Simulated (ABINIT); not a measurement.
NbRu, 2 atoms in the cell. It takes space group C2/m (No. 12, monoclinic). The conventional cell has a = 4.658 Å, b = 3.274 Å, c = 4.237 Å, α = 90.00°, β = 90.20°, γ = 90.00°. Around Ru (site symmetry 2/m) lie 4 Nb at 2.68 Å and 4 Ru at 2.85 Å. Around Nb (site symmetry 2/m) lie 4 Ru at 2.68 Å and 4 Nb at 2.85 Å. The cell comes from a database or a generator and needn't be the stable form of this composition.

```yaml
Program: ABINIT 10.8.3 (patched build)
Task: band structure
Functional: PBEsol
Potentials_or_basis: JTH PAW PBE v2.0
Cutoff: 435 eV
k_mesh: 10 × 10 × 6
Occupations: fermi-dirac, width 0.05 eV
Spin: no spin polarisation
Fine-grid_cutoff: 870.764 eV
```

Potentials or basis: JTH PAW PBE v2.0.

Run with:

```console
$ abinit run.abi > log 2>&1
```

Hardware: 1 thread of AMD EPYC 9R45 96-Core Processor (Zen 5) (shared host).

Question: Estimate the wall time of this run.

Answer: Run time: 40 s on 1 thread of AMD EPYC 9R45 96-Core Processor (Zen 5), on a shared host, peak memory 0.16 GiB. Counts: scf iterations 13, mpi ranks 1, k points 172, bands 19, plane waves 680.
